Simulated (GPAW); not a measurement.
# Mg2Ge (Fm-3m) in GPAW: single point with PBE

Aim: the single point of Mg2Ge with PBE.

Program: GPAW 26.7.0. These are calculated values, not measurements. Logs are shortened: lines on timing, memory, paths and dates and some standing lists are left out, and cuts for length are marked. The log counts tension as positive stress, the text compression.

### 1 The structure

Symmetry: Fm-3m, No. 225, cubic system. Conventional cell: a = 6.378 Å, b = 6.378 Å, c = 6.378 Å, α = 90.00°, β = 90.00°, γ = 90.00°. Ge (site symmetry m-3m) has 8 Mg at 2.76 Å as nearest neighbours. Mg (site symmetry -43m) is surrounded by 4 Ge at 2.76 Å.

### 2 Single point, PBE

Contents of run.py:

```python
from ase import Atoms
from ase.dft.bandgap import bandgap
from ase.io import write
from ase.units import GPa
from gpaw import GPAW, PW

atoms = Atoms(['Ge', 'Mg', 'Mg'],
              cell=[[0.0, 3.189, 3.189],
                    [3.189, 0.0, 3.189],
                    [3.189, 3.189, 0.0]],
              scaled_positions=[[0.0, 0.0, 0.0],
                                [0.75, 0.75, 0.75],
                                [0.25, 0.25, 0.25]],
              pbc=True)

calc = GPAW(mode=PW(600),
            xc='PBE',
            kpts={'size': (6, 6, 6), 'gamma': True},
            occupations={'name': 'fermi-dirac', 'width': 0.05},
            nbands=22,
            maxiter=120,
            txt='gpaw.txt')
atoms.calc = calc
energy = atoms.get_potential_energy()
forces = atoms.get_forces()
stress = atoms.get_stress()
calc.write('gs.gpw')
write('result.traj', atoms)
print(f'Energy: {energy:.6f} eV')
print('Forces (eV/A):')
print(forces.round(4))
print('Stress (GPa):', (stress / GPa).round(3))
print('Fermi level:', round(calc.get_fermi_level(), 4), 'eV')
print(f'Gap: {bandgap(calc)[0]:.4f} eV, direct: {bandgap(calc, direct=True)[0]:.4f} eV')
```

Potentials or basis: GPAW PAW data sets (gpaw-data 1.2.1), pw.

The run is started by

```sh
$ OMP_NUM_THREADS=1 python run.py
```

gpaw.txt:

```text
__  _  _
 | _ |_)|_||  |
 |__||  | ||/\| - 26.7.0

Input parameters:
  mode=PW(ecut=600.0),
  kpts=MonkhorstPack(size=(6, 6, 6), gamma=True),
  maxiter=120,
  nbands=22,
  occupations=Occupations(name='fermi-dirac', width=0.05),
  xc=XC(name='PBE')

Diagonalizing LCAO Hamiltonian
Converting LCAO to pw mode

                      Mg

            Mg

       Ge

Atoms  # Å, Bohr magnetons
|   | symbol |        x |        y |        z |    initial magnetic moments |
|---|--------|----------|----------|----------|-----------------------------|
| 0 |     Ge | 0.000000 | 0.000000 | 0.000000 | ( 0.0000,  0.0000,  0.0000) |
| 1 |     Mg | 4.783500 | 4.783500 | 4.783500 | ( 0.0000,  0.0000,  0.0000) |
| 2 |     Mg | 1.594500 | 1.594500 | 1.594500 | ( 0.0000,  0.0000,  0.0000) |

Unit cell  # Å
| periodic |        x |        y |        z |  lengths |    angles |
|----------|----------|----------|----------|----------|-----------|
|      yes | 0.000000 | 3.189000 | 3.189000 | 4.509927 | 60.000000 |
|      yes | 3.189000 | 0.000000 | 3.189000 | 4.509927 | 60.000000 |
|      yes | 3.189000 | 3.189000 | 0.000000 | 4.509927 | 60.000000 |

Number of symmetries: 48
Symmetry operations  # r_c * U_cc + t_c -> r_c
|    | kind |            matrix            |
|----|------|------------------------------|
|  0 |  σ   |  1, 0, 0,  1, 0,-1,  1,-1, 0 |
|  1 |  C2  |  1, 0, 0,  1,-1, 0,  1, 0,-1 |
|  2 |  E   |  1, 0, 0,  0, 1, 0,  0, 0, 1 |
|  3 |  σ   |  1, 0, 0,  0, 0, 1,  0, 1, 0 |
|  4 |  C4  |  1, 0,-1,  1, 0, 0,  1,-1, 0 |
|  5 |  S6  |  1, 0,-1,  1,-1, 0,  1, 0, 0 |
|  6 |  σ   |  1, 0,-1,  0, 1,-1,  0, 0,-1 |
|  7 |  C3  |  1, 0,-1,  0, 0,-1,  0, 1,-1 |
|  8 |  S6  |  1,-1, 0,  1, 0, 0,  1, 0,-1 |
|  9 |  C4  |  1,-1, 0,  1, 0,-1,  1, 0, 0 |
| 10 |  C3  |  1,-1, 0,  0,-1, 1,  0,-1, 0 |
| 11 |  σ   |  1,-1, 0,  0,-1, 0,  0,-1, 1 |
| 12 |  σ   |  0, 1, 0,  1, 0, 0,  0, 0, 1 |
| 13 |  C4  |  0, 1, 0,  0, 1,-1, -1, 1, 0 |
| 14 |  C3  |  0, 1, 0,  0, 0, 1,  1, 0, 0 |
| 15 |  S6  |  0, 1, 0, -1, 1, 0,  0, 1,-1 |
| 16 |  C2  |  0, 1,-1,  1, 0,-1,  0, 0,-1 |
| 17 |  σ   |  0, 1,-1,  0, 1, 0, -1, 1, 0 |
| 18 |  S4  |  0, 1,-1,  0, 0,-1,  1, 0,-1 |
| 19 |  C4  |  0, 1,-1, -1, 1, 0,  0, 1, 0 |
| 20 |  C3  |  0, 0, 1,  1, 0, 0,  0, 1, 0 |
| 21 |  σ   |  0, 0, 1,  0, 1, 0,  1, 0, 0 |
| 22 |  S6  |  0, 0, 1,  0,-1, 1, -1, 0, 1 |
| 23 |  C4  |  0, 0, 1, -1, 0, 1,  0,-1, 1 |
| 24 |  S4  |  0, 0,-1,  1, 0,-1,  0, 1,-1 |
| 25 |  C3  |  0, 0,-1,  0, 1,-1,  1, 0,-1 |
| 26 |  C2  |  0, 0,-1,  0,-1, 0, -1, 0, 0 |
| 27 |  S6  |  0, 0,-1, -1, 0, 0,  0,-1, 0 |
| 28 |  S4  |  0,-1, 1,  1,-1, 0,  0,-1, 0 |
| 29 |  C4  |  0,-1, 1,  0, 0, 1, -1, 0, 1 |
| 30 |  C2  |  0,-1, 1,  0,-1, 0,  1,-1, 0 |
| 31 |  σ   |  0,-1, 1, -1, 0, 1,  0, 0, 1 |
| 32 |  C3  |  0,-1, 0,  1,-1, 0,  0,-1, 1 |
| 33 |  S6  |  0,-1, 0,  0, 0,-1, -1, 0, 0 |
| 34 |  S4  |  0,-1, 0,  0,-1, 1,  1,-1, 0 |
| 35 |  C2  |  0,-1, 0, -1, 0, 0,  0, 0,-1 |
| 36 |  C2  | -1, 1, 0,  0, 1, 0,  0, 1,-1 |
| 37 |  S6  | -1, 1, 0,  0, 1,-1,  0, 1, 0 |
| 38 |  S4  | -1, 1, 0, -1, 0, 1, -1, 0, 0 |
| 39 |  C3  | -1, 1, 0, -1, 0, 0, -1, 0, 1 |
| 40 |  S6  | -1, 0, 1,  0, 0, 1,  0,-1, 1 |
| 41 |  C2  | -1, 0, 1,  0,-1, 1,  0, 0, 1 |
| 42 |  C3  | -1, 0, 1, -1, 1, 0, -1, 0, 0 |
| 43 |  S4  | -1, 0, 1, -1, 0, 0, -1, 1, 0 |
| 44 |  C2  | -1, 0, 0,  0, 0,-1,  0,-1, 0 |
| 45 |  i   | -1, 0, 0,  0,-1, 0,  0, 0,-1 |
| 46 |  σ   | -1, 0, 0, -1, 1, 0, -1, 0, 1 |
[... 72 lines left out ...]

  Mg:
    name:    Magnesium
    Z:       12.0
    valence: 10
    core:    2
    charge:  0.0  # [|e|]
    compensation charges:
      type: gauss
      rc: 0.33  # [Å]
      lmax: 2
    cutoffs:
      filter: 1.86  # [Å]
      core: 0.54  # [Å]
    projectors
    | kind |    occ | energy [eV] | rcut [Å] |
    |------|--------|-------------|----------|
    |   2s |  2.000 |     -79.840 |    1.090 |
    |   3s |  2.000 |      -4.705 |    1.090 |
    |   2p |  6.000 |     -46.613 |    1.085 |
    |   3p |  0.000 |      -1.330 |    1.085 |
    |    d |        |       0.000 |    1.037 |

    Using partial waves for Mg as LCAO basis

Reference energy: -67996.927630  # eV

eigensolver:
  PPCG
  Converge bands: occupied
  niter=2

density mixing:
  MSR1-Mixer
  Pratt-step length: 0.05
  Maximum mixing coefficient: 0.75
  Old densities: 10
  SVD Regularization: 0.005
  Good broyden scale: 1.0
  Trust region scale: 1.0
  Backstep threshold: 4.0
  History deletion threshold: 6.0
  Fourier metric: weight=20.0, sigma=0.015

occupation numbers:
  Fermi-Dirac:
    width: 0.0500  # eV

poisson solver:
  ecut: 4800.0  # eV

xc functional:
  name: PBE with 2 nearest neighbor stencil

convergence criteria:
- Maximum [total energy] change in last 3 cyles: 0.0005 eV / valence electron
- Maximum integral of absolute [dens]ity change: 0.0001 electrons / valence electron
- Maximum integral of absolute [eigenst]ate change: 4e-08 eV^2 / valence electron
maximum number of iterations: 120

SCF iterations
|iter     | |      energy | eigst |  dens |
|---------|-|-------------|-------|-------|
|iter:   1| |   -8.848574 | +0.19 |       |
|iter:   2| |   -8.786413 | -2.04 | -1.17 |
|iter:   3| |   -8.532094 | -1.71 | -1.20 |
|iter:   4| |   -8.535536 | -3.31 | -1.85 |
|iter:   5| |   -8.536219c| -3.90 | -2.29 |
|iter:   6| |   -8.536228c| -5.57 | -3.52 |
|iter:   7| |   -8.536230c| -6.66 | -3.92 |
|iter:   8| |   -8.536230c| -7.91c| -4.80c|

Converged in 8 steps
Energy contributions relative to reference atoms: (reference = -67996.927630)

Energy contributions:
  Kinetic:          10.454976
  Coulomb:          -6.208188
  Zero:             -0.050175
  External:          0.000000
  Xc:              -12.732041
  Entropy:          -0.001605
  Spinorbit:         0.000000
  ----------------------------
  Free energy:      -8.537033
  Extrapolated:     -8.536230

dipole moment: (-20.794213, -20.794213, -20.794213)  # |e|*Ang

Fermi level: 4.620
Eigenvalues  # (at kpt = [0.000, 0.000, 0.000])
| band index |      eig [eV] | occ [0-2] |
|------------|---------------|-----------|
|          0 |       -71.670 |     2.000 |
|        ... |               |           |
|          4 |       -38.453 |     2.000 |
|          5 |       -38.439 |     2.000 |
|          6 |       -38.439 |     2.000 |
|          7 |       -38.439 |     2.000 |
|          8 |        -5.193 |     2.000 |
|          9 |         4.555 |     1.568 |
[... 8 lines left out ...]
|         18 |        10.752 |     0.000 |
|         19 |        11.636 |     0.000 |
|        ... |               |           |
|         21 |        11.636 |     0.000 |

Gap: 0.125 eV
Transition (v -> c):
  (s=0, k=0, n=11, [0.00, 0.00, 0.00]) -> (s=0, k=12, n=12, [0.50, 0.50, 0.00])
Direct/indirect transitions are different
Direct gap: 1.080 eV
Transition at: (s=0, k=0, n=11, [0.00, 0.00, 0.00])

Forces  # eV/Ang
|        x |        y |        z |
|----------|----------|----------|
| -0.00000 |  0.00000 |  0.00000 |  # Ge   0
|  0.00000 | -0.00000 | -0.00000 |  # Mg   1
| -0.00000 | -0.00000 | -0.00000 |  # Mg   2

Stress tensor  # eV/Ang^3
|         x |         y |         z |
|-----------|-----------|-----------|
| -0.006662 | -0.000000 | -0.000000 |
| -0.000000 | -0.006662 |  0.000000 |
| -0.000000 |  0.000000 | -0.006662 |

# Writing to gs.gpw (mode='')
```

Run time: 24 s. Hardware: 1 thread of Intel Xeon Platinum 8375C at 2.90GHz (Ice Lake), shared host; peak memory 0.16 GiB.

Results:

* Free energy: -8.5370 eV
* Pressure: 1.1 GPa
* Band gap on the k mesh: 0.13 eV, indirect (least direct gap 1.08 eV)

Levels at points of the mesh, in eV from the valence-band top:
| k point | band 8 | band 9 | band 10 | band 11 | band 12 | band 13 | band 14 | band 15 | band 16 | band 17 |
| --- | --- | --- | --- | --- | --- | --- | --- | --- | --- | --- |
| (0.00, 0.00, 0.00) | -42.99 | -9.75 | 0.00 | 0.00 | 0.00 | 1.08 | 2.80 | 2.80 | 2.80 | 6.09 |
| (0.50, 0.50, 0.00) | -42.99 | -8.03 | -4.55 | -2.02 | -2.02 | 0.13 | 0.53 | 7.92 | 7.92 | 8.87 |
| (0.50, 0.50, 0.50) | -43.00 | -8.50 | -4.87 | -0.74 | -0.74 | 1.02 | 2.74 | 2.74 | 4.84 | 8.06 |

Caveat: the cutoff is short for stress and forces, so pressures can be off by a GPa or more.
